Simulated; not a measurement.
**In2Pt (Damiaoite): how the settings move a single-point run**

How sensitive is a single-point run of In2Pt (Damiaoite) to its settings? A reference run comes first, then one run with altered input.

Computed with an electronic-structure code (reference: DFT, PBEsol, all-electron LAPW, scalar-relativistic; levels and slopes on a fine mesh, independent-particle optical spectra, unless a step's input says otherwise).

1 further run of the same task is left out (it didn't finish).

### Step 1. The starting structure

The structure is cubic, space group Fm-3m (No. 225). Conventional cell: a = 6.373 Å, b = 6.373 Å, c = 6.373 Å, α = 90.00°, β = 90.00°, γ = 90.00°. In (site symmetry -43m) has 4 Pt at 2.76 Å as nearest neighbours. Pt (site symmetry m-3m) has 8 In at 2.76 Å as nearest neighbours.

Coordinates:

```cif
data_structure
_symmetry_space_group_name_H-M 'P 1'
_symmetry_Int_Tables_number 1
_cell_length_a 4.5062
_cell_length_b 4.5062
_cell_length_c 4.5062
_cell_angle_alpha 60.000
_cell_angle_beta 60.000
_cell_angle_gamma 60.000
_cell_volume 64.70
loop_
_atom_site_label
_atom_site_type_symbol
_atom_site_fract_x
_atom_site_fract_y
_atom_site_fract_z
_atom_site_occupancy
In1 In 0.25000 0.25000 0.25000 1
In2 In 0.75000 0.75000 0.75000 1
Pt1 Pt 0.00000 0.00000 0.00000 1
```

### Step 2. Reference

File input.yaml:

```yaml
crystal:
  lattice:
    - [0.0, 3.18637427916, 3.18637427916]
    - [3.18637427916, 0.0, 3.18637427916]
    - [3.18637427916, 3.18637427916, 0.0]
  atoms:
    - { symbol: In, position: [0.25, 0.25, 0.25] }
    - { symbol: In, position: [0.75, 0.75, 0.75] }
    - { symbol: Pt, position: [0.0, 0.0, 0.0] }
kpoints:
  mp_grid: { grid: [10, 10, 10] }
scf:
  occupations: { method: fermi_dirac, width: 0.08 }
hamiltonian:
  xc: pbesol
  pseudopotentials: { kind: all_electron, lapw: { basis_error: 0.001 } }
output:
  forces: true
  stress: true
  eigenvalues: true
  eigenstates:
    nscf_kmesh: { grid: [12, 12, 12] }
    de_dk: true
    e_range: [-14, 14]
  optics:
    e_range: [0, 20]
    de: 0.2
    sigma: 0.25
    bands: { spectra_wanted_up_to: 20 }
    nscf_kmesh: { grid: [12, 12, 12] }
    drude_damping: 0.2
checkpoint:
  write: ck
  write_wavefunctions: false
```

Launch:

```console
$ dft run input.yaml --threads 2 --pin off --max-ram 6144MiB --backend cpu --events-out ev --progress --plain --runs-dir out
```

### Step 3. Variant: xc r2scan

input.yaml: that of step 2 with these lines changed.

```diff
@@ -14,3 +14,3 @@
 hamiltonian:
-  xc: pbesol
+  xc: r2scan
   pseudopotentials: { kind: all_electron, lapw: { basis_error: 0.001 } }
```

**Question.** What will these runs give? Wanted: for each run, ending; energy change; pressure; gap; force.

The runs gave:

| run | ending | energy change | pressure (GPa) | gap (eV) | force (eV/Å) | cycles | time |
| --- | --- | --- | --- | --- | --- | --- | --- |
| reference | converged | - | 0.0 | 0.00 | 0.00 | - | 67 s |
| 1: xc r2scan | converged | not comparable | 1.7 | 0.00 | 0.00 | 11 | 72 s |

Residual by cycle in the longest SCF loop of each run; runs are numbered as in the table. The quantity is the density residual dr2, in eV.

```csv
cycle,reference,run 1
1,0.194,0.301
2,0.0564,0.0098
3,0.00492,0.00625
4,4.0e-4,7.1e-4
5,3.5e-5,6.0e-5
6,5.7e-6,2.6e-6
7,1.9e-7,3.9e-7
8,7.1e-9,3.7e-8
9,8.7e-11,1.1e-9
10,2.9e-13,1.3e-11
11,-,8.9e-14
```

Total energies don't compare across a change of functional; the pressure goes from 0.0 to 1.7 GPa. At this fixed cell a higher pressure means that this functional prefers a larger volume than the reference.

Time and hardware: 3 timed runs behind this (inputs of 3 atoms; 1 unconverged or failed) lasted 67 s to 4.6 min of wall time each, on 2 threads of AMD EPYC 7R13 (Zen 3). For example: PBEsol band structure, 67 s. The hosts were shared, so the times are rough. The program was a development build.
